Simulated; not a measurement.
## Where the states of TaS₂ lie

```cif
data_structure
_symmetry_space_group_name_H-M 'P 1'
_symmetry_Int_Tables_number 1
_cell_length_a 3.3395
_cell_length_b 3.3395
_cell_length_c 23.4846
_cell_angle_alpha 90.000
_cell_angle_beta 90.000
_cell_angle_gamma 120.002
_cell_volume 226.81
loop_
_atom_site_label
_atom_site_type_symbol
_atom_site_fract_x
_atom_site_fract_y
_atom_site_fract_z
_atom_site_occupancy
Ta1 Ta 0.91782 0.08218 0.25000 1
Ta2 Ta 0.08218 0.91782 0.75000 1
S1 S 0.74882 0.25118 0.68405 1
S2 S 0.74882 0.25118 0.81595 1
S3 S 0.25118 0.74882 0.31595 1
S4 S 0.25118 0.74882 0.18405 1
```

The runs use the primitive cell with vectors (1.670, -2.892, 0.000), (1.670, 2.892, 0.000), (0.000, 0.000, 23.485) Å, to which the k mesh refers.

Structure from Materials Project entry mp-1217915 (possibly hypothetical), not relaxed further.

Spin–orbit coupling is left out, though it moves levels of the heavy atoms by tenths of an eV or more.

These are results of DFT, LDA, all-electron LAPW, scalar-relativistic, not measurements.

The runs use a Γ-centred 11×11×2 k mesh, Fermi–Dirac smearing of 0.03 eV, basis error target 1 meV/atom, no spin polarisation.

States per eV and cell, averaged over 0.6 eV, from -12.4 to 6.0 eV, with energies (bin centres) from the Fermi level; empty bins are left out. The partial columns, the largest 4 alone, are projections on Löwdin-orthogonalised atomic shells (those that the program's projection atoms carry: the occupied ones and, for some elements, an empty d or f shell; other empty shells have no column), summed over atoms of an element. Weights on diffuse s and p shells depend on that basis and aren't pure angular character.

| E (eV) | total | S 3p | Ta 5d | S 3s | Ta 6s |
| --- | --- | --- | --- | --- | --- |
| -12.2 | 6.51 | 0.15 | 0.65 | 5.45 | 0.17 |
| -11.6 | 3.50 | 0.02 | 0.65 | 2.82 | 0.00 |
| -5.6 | 1.49 | 0.92 | 0.30 | 0.07 | 0.16 |
| -5.0 | 5.35 | 3.19 | 1.47 | 0.19 | 0.39 |
| -4.4 | 3.08 | 2.05 | 0.87 | 0.08 | 0.03 |
| -3.8 | 7.12 | 4.57 | 1.61 | 0.50 | 0.28 |
| -3.2 | 2.41 | 1.66 | 0.60 | 0.06 | 0.03 |
| -2.6 | 7.52 | 5.17 | 2.13 | 0.06 | 0.02 |
| -2.0 | 4.54 | 3.12 | 1.28 | 0.01 | 0.02 |
| -1.4 | 6.16 | 5.15 | 0.75 | 0.16 | 0.01 |
| -0.8 | 2.35 | 2.20 | 0.08 | 0.02 | 0.00 |
| -0.2 | 3.90 | 0.86 | 2.79 | 0.04 | 0.06 |
| 0.4 | 2.26 | 0.48 | 1.67 | 0.03 | 0.01 |
| 1.0 | 0.51 | 0.15 | 0.33 | 0.01 | 0.00 |
| 2.2 | 0.09 | 0.01 | 0.08 | 0.00 | 0.01 |
| 2.8 | 3.29 | 0.96 | 2.04 | 0.02 | 0.07 |
| 3.4 | 9.38 | 2.53 | 6.09 | 0.16 | 0.11 |
| 4.0 | 5.70 | 1.25 | 3.64 | 0.22 | 0.14 |
| 4.6 | 3.69 | 1.20 | 1.86 | 0.17 | 0.04 |
| 5.2 | 4.36 | 1.60 | 2.01 | 0.22 | 0.17 |
| 5.8 | 2.38 | 0.34 | 0.39 | 0.14 | 0.52 |

(1) Which of the resolved shells contributes most within 0.3 eV of the Fermi level?

(2) Where is the centre of the filled Ta 5d states between -14 eV and the top of the filled states?

Answers

(1) Ta 5d, with 72 % of all states there; S 3p follows with 22 %.

(2) -3.55 eV from the Fermi level.

Timing: the run behind this (6 atoms in its input) took 4.6 min of wall time on 2 threads of Arm Neoverse V2, with a peak memory of 1.8 GiB. Launch command: `dft run input.yaml --threads 2 --pin off --max-ram 8192MiB --backend cpu --events-out ev --progress --plain --runs-dir out`. The host was shared, so the time is rough. The program was a development build.
